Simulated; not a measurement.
**Choice of functional: ZnAg**

```
Zn Ag
1.0
     3.15600    0.00000    0.00000
     0.00000    3.15600    0.00000
     0.00000    0.00000    3.15600
Zn Ag
1 1
Direct
  0.50000 0.50000 0.50000
  0.00000 0.00000 0.00000
```

Atom numbers follow the list: Zn1, Ag2.

The cell is COD entry 9008800, as deposited and not checked against the literature; nothing was relaxed.

One fixed cell is solved with several functionals by all-electron LAPW, scalar-relativistically. A positive pressure means that the functional wants a larger cell.

Sampling and basis: a Γ-centred 10×10×10 k mesh, Fermi–Dirac smearing of 0.03 eV, basis error target 1 meV/atom, no spin polarisation.

Question: Order the settings by the pressure that they give at this fixed cell, lowest first.
A. LDA
B. r²SCAN
C. PBEsol
D. PBE

Answer: A (-8.21 GPa), C (-3.88 GPa), B (-1.48 GPa), D (2.55 GPa).

```json
{"setting": "PBE", "P (GPa)": "2.55", "lowest level at Γ above −25 eV, from the valence-band top or, without a gap, the Fermi level (eV)": "-9.52"}
{"setting": "LDA", "P (GPa)": "-8.21", "lowest level at Γ above −25 eV, from the valence-band top or, without a gap, the Fermi level (eV)": "-9.55"}
{"setting": "PBEsol", "P (GPa)": "-3.88", "lowest level at Γ above −25 eV, from the valence-band top or, without a gap, the Fermi level (eV)": "-9.54"}
{"setting": "r²SCAN", "P (GPa)": "-1.48", "lowest level at Γ above −25 eV, from the valence-band top or, without a gap, the Fermi level (eV)": "-9.88"}
```

Time and hardware: 4 timed runs behind this (inputs of 2 atoms) took 9.5 to 19 s of wall time each, on one thread (processor not recorded). The program was a development build.
